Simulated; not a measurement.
CrBr2: the effect of fixed moment

CrBr2:

```xyz
3
Lattice="3.7447 -1.8311 0.0000 3.7447 1.8311 0.0000 -0.7268 0.0000 6.4659" Properties=species:S:1:pos:R:3 pbc="T T T"
Br    2.0956    0.0000    4.9579
Br    4.6669    0.0000    1.5080
Cr    0.0000    0.0000    0.0000
```

The cell is a database's computed one.

Alike in all runs:

| Item | Value |
| --- | --- |
| Program | unnamed code |
| Task | single point |
| Functional | PBEsol |
| Potentials or basis | built-in PAW |
| Cutoff | 420 eV (not typed: the program's choice for these potentials) |
| k mesh | 7 × 7 × 4 |
| Occupations | fermi-dirac, width 0.05 eV |

| fixed moment | spin | starting moments | energy over the lowest run (meV/atom) | pressure (GPa) | largest force (eV/Å) |
| --- | --- | --- | --- | --- | --- |
| 0 | collinear spin, program default start | - | 727.9 | -7.3 | 0.98 |
| 0.8 | collinear spin, ferromagnetic start | [0.0, 0.0, 0.8] μB | 530.9 | -5.1 | 0.65 |
| 1.5 | collinear spin, ferromagnetic start | [0.0, 0.0, 1.5] μB | 460.5 | -4.9 | 0.67 |
| 2.2 | collinear spin, ferromagnetic start | [0.0, 0.0, 2.2] μB | 345.0 | -4.8 | 0.67 |
| 3 | collinear spin, ferromagnetic start | [0.0, 0.0, 3.0] μB | 213.6 | -4.6 | 0.59 |
| 3.8 | collinear spin, ferromagnetic start | [0.0, 0.0, 3.8] μB | 0.0 | -2.9 | 0.44 |
| 4.5 | collinear spin, ferromagnetic start | [0.0, 0.0, 4.5] μB | ? | ? | ? |
| 6 | collinear spin, ferromagnetic start | [0.0, 0.0, 6.0] μB | 1283.7 | 3.6 | 0.83 |

Task: What does the run with fixed moment 4.5 give?

Result: Energy over the lowest run 212.7 meV/atom; pressure -1.0 GPa; largest force 0.10 eV/Å.

Worked out: The energy over the lowest run follows no smooth curve through the other rows. A parabola through the other rows of the pressure, of slope 2.39 GPa per unit of fixed moment there, gives -0.9 GPa, against the run's -1.0. The largest force follows no smooth curve through the other rows.

Caveats: this functional lacks dispersion, which binds the layers, so the pressure and a relaxed spacing across them are unreliable; the total moment is fixed, so each spin has its own Fermi level; the PAW data sets come from PBE, with cores solved anew for the run's functional, which leaves a small shift of forces and pressure; the thresholds are loose for stress.

Run times: 8 timed runs behind this (PBEsol single point; inputs of 3 atoms) needed 4.7 to 19 s of wall time each (median 10 s), on 2 threads of Arm Neoverse V2. Launch command: `dft run input.yaml --threads 2 --pin off --max-ram 5632MiB --backend cpu --events-out ev --progress --plain --runs-dir out`. The hosts were shared with other jobs. The program was a development build.
